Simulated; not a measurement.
**Y₂In under strain**

Level of theory: DFT PBEsol, scalar-relativistic, plane waves, PAW. (420 eV cutoff, 12×12×6 k-mesh, Gaussian smearing of 0.10 eV, no spin polarisation)

Reference structure (relaxed):

```xyz
6
Lattice="5.3273 0.0000 0.0000 -2.6637 4.6136 0.0000 0.0000 0.0000 6.6527" Properties=species:S:1:pos:R:3 pbc="T T T"
Y     0.0000    3.0757    4.9895
Y     2.6637    1.5379    1.6632
Y     0.0000    0.0000    0.0000
Y     0.0000    0.0000    3.3264
In    0.0000    3.0757    1.6632
In    2.6637    1.5379    4.9895
```

Deformation: all cell vectors scaled alike, the atoms relaxed, all within the symmetry that the strain leaves. Energies are extrapolated to zero smearing.

```tsv
strain (%)	ΔE (meV/atom)	a (Å)	b (Å)	c (Å)
-4.5	104.2	5.088	5.088	6.353
-3.0	44.5	5.168	5.168	6.453
-1.5	10.7	5.247	5.247	6.553
+0.0	0.0	5.327	5.327	6.653
+1.5	9.7	5.407	5.407	6.752
+3.0	37.1	5.487	5.487	6.852
+4.5	80.0	5.567	5.567	6.952
```

(1) What stiffness (1/V) d²E/dε² at zero strain does a cubic fit over all points give?

Results:

(1) A cubic fit gives (1/V) d²E/dε² = 535 GPa at zero strain (nine times the bulk modulus at fixed shape).

Timing: 7 of the runs behind this (PBEsol single point; inputs of 6 atoms) took 20 to 33 s of wall time each (median 23 s), on one thread of Intel Xeon Platinum 8488C (Sapphire Rapids). The hosts were shared with other jobs. The program was a development build.
